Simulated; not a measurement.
**SiO2 and a variant**

Base: a Materials Project structure (computed, not necessarily an observed phase), ions relaxed with PBE at fixed cell.

```cif
data_SiO2
_symmetry_space_group_name_H-M 'R-3m:H'
_symmetry_Int_Tables_number 166
_cell_length_a 13.5970
_cell_length_b 13.5970
_cell_length_c 14.8360
_cell_angle_alpha 90.000
_cell_angle_beta 90.000
_cell_angle_gamma 120.000
loop_
_atom_site_label
_atom_site_type_symbol
_atom_site_symmetry_multiplicity
_atom_site_Wyckoff_symbol
_atom_site_fract_x
_atom_site_fract_y
_atom_site_fract_z
Si Si 36 i 0.8960 0.5631 0.4383
O13 O 18 f 0.9298 0.5965 0.3333
O19 O 18 h 0.7989 0.8994 0.8756
O25 O 18 h 0.7862 0.2138 0.4656
O31 O 18 g 0.0000 0.3470 0.5000
```

One atom of each set is listed; the run and its k-mesh use a cell of 36 atoms with edges of 9.28, 9.28, 9.28 Å.

Level of theory: DFT, PBE, plane waves and PAW, scalar-relativistic, 420 eV cutoff, Γ-centred 3×3×3 k-points, Fermi–Dirac smearing 0.02 eV.

**Question.** Variant: atom 23 (O) replaced by Te, ions relaxed, the cell held. What happens to the gradients (10²¹ V/m²)?

**Answer.** 

| site | atoms alike | V_zz base | η base | V_zz variant | η variant |
| --- | --- | --- | --- | --- | --- |
| Si1 | 2 | 0.85 | 0.90 | 1.30 | 0.80 |
| Si2 | 2 | 0.85 | 0.90 | 0.84 | 0.91 |
| Si3 | 2 | 0.85 | 0.90 | 1.59 | 0.58 |
| Si5 | 2 | 0.85 | 0.90 | 1.20 | 0.24 |
| Si6 | 2 | 0.85 | 0.90 | 1.10 | 0.45 |
| O19 | 2 | 9.44 | 0.09 | 10.11 | 0.07 |
| O21 | 1 | 9.44 | 0.09 | 10.24 | 0.08 |
| O23 | 1 | 9.44 | 0.09 | Te -57.9 | 0.36 |
| O26 | 2 | 9.59 | 0.18 | 9.65 | 0.19 |
| O28 | 2 | 9.59 | 0.18 | 10.04 | 0.15 |
| O29 | 1 | 9.59 | 0.18 | 8.94 | 0.26 |
| O31 | 2 | 9.29 | 0.24 | 9.69 | 0.21 |
| O32 | 2 | 9.29 | 0.24 | 9.55 | 0.33 |
| O33 | 2 | 9.29 | 0.24 | 9.29 | 0.22 |

The largest change of V_zz along a kept axis among the elements kept is on O21, from 9.44 to 10.24. The whole tensor moves most on O32, by 2.56 along its most changed direction. In per cent, |V_zz| changes by -2 to +53 on Si, -7 to +8 on O (all sites that start above 0.5, bar those whose gradient vanishes or changes sign or whose main axis turns by over 40°). Where |V_zz| stays above 0.1 and the axes keep their order, η moves most on Si5, from 0.90 to 0.24. On O29, O26 V_xx and V_yy change places (or their axes turn by over 50°), so the two values of η hide a larger change. On Si3 the largest principal value lies along another axis in the second run, so the two V_zz can't be compared directly. The table leaves out 6 of the 20 sites, with |V_zz| up to 10.13; their tensors move by 1.73 at most along any direction. The statements above cover all sites. The number of symmetry-distinct sites goes from 5 to 20.

The relaxation keeps the symmetry of the start, which can hold atoms on axes and η at zero.

For the variant: Without spin–orbit coupling the gradients at and beside Te can be off by some per cent, at some sites by more.

Time and hardware: of two timed runs behind this (inputs of 36 atoms), the shorter took 78 s of wall time and the longer 5.4 min, on 4 threads of Arm Neoverse V2. Launch command: `dft run input.yaml --threads 4 --pin off --max-ram 8192MiB --backend cpu --events-out ev --progress --plain --runs-dir out`. The hosts were shared, and the program was a development build.
